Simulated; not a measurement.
# Calculated with an electronic-structure code: Ti$_{2}$CS, settings compared

Input:

```yaml
crystal:
  lattice:
    - [3.22367281, 0.0, 0.0]
    - [-1.6118364, 2.79178099, 0.0]
    - [0.0, 0.0, 11.24770574]
  atoms:
    - { symbol: Ti, position: [0.33333, 0.66667, 0.099] }
    - { symbol: Ti, position: [0.66666, 0.33333, 0.599] }
    - { symbol: Ti, position: [0.33333, 0.66667, 0.401] }
    - { symbol: Ti, position: [0.66667, 0.33334, 0.901] }
    - { symbol: C, position: [0.0, 0.0, 0.0] }
    - { symbol: C, position: [0.0, 0.0, 0.5] }
    - { symbol: S, position: [0.66667, 0.33333, 0.25] }
    - { symbol: S, position: [0.33334, 0.66667, 0.75] }
  symmetry: { tolerance: 0.0003 }
kpoints:
  mp_grid: { grid: [6, 6, 2], shift: [0, 0, 0] }
magnetization:
  spin_polarized: false
scf:
  occupations: { method: cold, width: 0.0912 }
hamiltonian:
  pseudopotentials: { kind: paw }
  xc: r2scan
basis:
  ecutwfc: 500
output:
  forces: true
  stress: true
  eigenvalues: true
```

The command:

```bash
dft run input.yaml --threads 1 --pin off --max-ram 2560MiB --backend cpu --events-out ev --progress --plain --runs-dir out
```

Origin of the cell: a database entry, scaled a little.

Output of this run (shortened):

```
Warning: the atoms were moved onto the symmetric positions of the space group found under crystal.symmetry.tolerance 3.0e-4 (fractional; no operation is sought that the atoms, as they stand i […]
Pseudopotentials: kind: paw
Pseudopotential: Ti, paw, valence charge 12, recommended cutoff 500 eV (meta_gga), Ti.paw
Pseudopotential: C, paw, valence charge 4, recommended cutoff 500 eV (meta_gga), C.paw
Pseudopotential: S, paw, valence charge 6, recommended cutoff 500 eV (meta_gga), S.paw
Functional definition: r2SCAN
  exchange = r2scan_x(k0 = k0, k1 = k1, a1 = a1)
  correlation = r2scan_c
Crystal: 8 atoms, lattice volume = 101.227 Å³
Basis set: ecut = 500 eV, 2543 PW (Γ), exchange–correlation on 96×96×360 points (64 copies of the dense FFT grid, shifted against one another)
Bands: 42, of which v1, the nominal top of the filled ones, is band 34 counted from 1 (33 counted from 0)
[… 12 lines left out …]
Initial density: superposition of atomic densities (neutral atoms: chi_scale 0, normalization atom), corrected by the library's trained network
Functional: x = r2scan, c = r2scan; τ floored in thin density (d = 2e-4 eV/Å³)
SCF iter   1: F=—  HF=-12343.761014 eV  Δρ=1.48e-2  dr2=2.40e-1  dr2_τ=3.03e-1
SCF iter   2: F=—  HF=-12343.953153 eV  S|Δr|=    0.00e0  Δρ=4.59e-3  dr2=1.34e-2  dr2_τ=4.04e-3  defer=39
SCF iter   3: F=—  HF=-12343.955969 eV  S|Δr|=    0.00e0  Δρ=2.48e-3  dr2=3.00e-3  dr2_τ=3.16e-4  defer=25
SCF iter   4: F=—  HF=-12343.957969 eV  S|Δr|=    0.00e0  Δρ=5.27e-4  dr2=2.73e-4  dr2_τ=1.01e-5  defer=25
SCF iter   5: F=—  HF=-12343.958043 eV  S|Δr|=    0.00e0  Δρ=8.18e-5  dr2=5.28e-6  dr2_τ=1.16e-6  defer=25
SCF iter   6: F=—  HF=-12343.958044 eV  S|Δr|=    0.00e0  Δρ=2.95e-5  dr2=7.87e-7  dr2_τ=6.09e-8  defer=25
SCF iter   7: F=-12343.958046 eV  HF=-12343.958046 eV  S|Δr|=    0.00e0  Δρ=8.60e-6  dr2=9.42e-8  dr2_τ=4.38e-9
SCF 1 converged in 7 iterations: F = -12343.958046 eV  dr2 = 9.42e-8
SCF converged after 7 iterations
Stability not checked: this state was not tested for a lower state beside it, because cold or Methfessel-Paxton smearing, or corrected tetrahedra, fill the levels in a way that the test cannot read (fill_not_monotonic; […]
Free energy (F): -12343.958046 eV
Harris-Foulkes:  -12343.958046 eV  (|F-HF|=1.57e-8)
Internal energy: -12343.960197 eV  (E = F + TS)
E sigma→0 (E₀):  -12343.958763 eV
Entropy (-TS):   0.002152 eV (0.269 meV/atom)
Fermi energy:    14.143652 eV
--- Per-component energies (eV) ---
  E_band       = -562.205896
  E_kinetic    = 1490.887767
  E_local      = -3652.053693  (includes V_loc(G=0)·N_el)
  E_nonlocal   = 132.466782
  E_hartree    = 1508.162240
  E_xc         = -658.510686
  E_vxc        = -861.958752  (∫ρ·V_xc dr)
  E_paw        = -5644.882097  (= ΣΔE_a)
  E_vpaw       = -739.735550  (= ΣTr[D̂ρ^β])
  E_aug_tail   = 0.000372  (compensation charges beyond the density's cutoff)
  E_vtau       = 51.872565  (kinetic-family band-sum trace: ∫τ·v_τ [+ j·A + Jᵃ·Aᵃ] dr)
  E_ewald      = -5518.747973
  E_core_change = -1.282910  (= ΣΔE_core)
  E_smearing   = 0.002152  (= −TS)
  Σ components = -12343.958046   (vs F -12343.958046, Δ=0.00e0)
--- Forces (eV/Å), atoms counted from 1 ---
[… 3 lines left out …]
  atom   4  Ti    -0.000000    -0.000000     0.114717
  atom   5  C      0.000000     0.000000     0.000000
  atom   6  C      0.000000     0.000000     0.000000
  atom   7  S      0.000000     0.000000    -0.000000
  atom   8  S     -0.000000    -0.000000     0.000000
  max |Σ_I F_I| component: 4.63e-17 eV/Å
--- Stress (GPa, compression-positive) ---
       -3.388883       0.000000      -0.000000
        0.000000      -3.388883      -0.000000
       -0.000000      -0.000000      -2.106943
  P = ⅓ Tr σ = -2.9616 GPa (-29.616 kbar)
```

The same input was run again with these changes:

1. `kpoints.mp_grid.grid` [6, 6, 2] → [3, 3, 1]
2. `scf.initial_density.chi_scale` default → 0.1; `hamiltonian.hubbard` default → { sites: [{ species: Ti, l: d, u_eff: 6.0 }], double_counting: fll }
3. `basis.ecutwfc` 500 → "51.4 Ry"
4. `scf.occupations` { method: cold, width: 0.0912 } → { method: fermi_dirac, width: 2.0 }; `scf.max_iter` default → 75

| run | end | SCF iterations | P (GPa) | max force component (eV/Å) | moment (μB) | ΔE(σ→0) (meV/atom) |
| --- | --- | --- | --- | --- | --- | --- |
| base | converged | 7 | -2.96 | 0.115 | – | 0 |
| 1 | converged | 8 | -2.28 | 0.326 | – | 14.94 |
| 2 | converged | 10 | 4.78 | 0.346 | – | – |
| 3 | converged | 7 | -2.96 | 0.116 | – | -1.78 |
| 4 | converged | 9 | 38.37 | 1.000 | – | 57.84 |

Energies are compared only where functional, datasets, charge and starting cell are the same.

Not properties of the system: run 1 (too coarse or loose: `kpoints.mp_grid.grid` = [3, 3, 1]), run 4 (a smearing of electronvolts).

Caveats of the base run: no moments, though an odd count or open d shells may carry them; the k mesh is coarse if the cell is a metal.

Run 4: wide smearing.

Time of the base run: 8.3 s on 1 thread of Arm Neoverse V2 (shared host), peak memory 0.6 GiB, from the program's own first density.
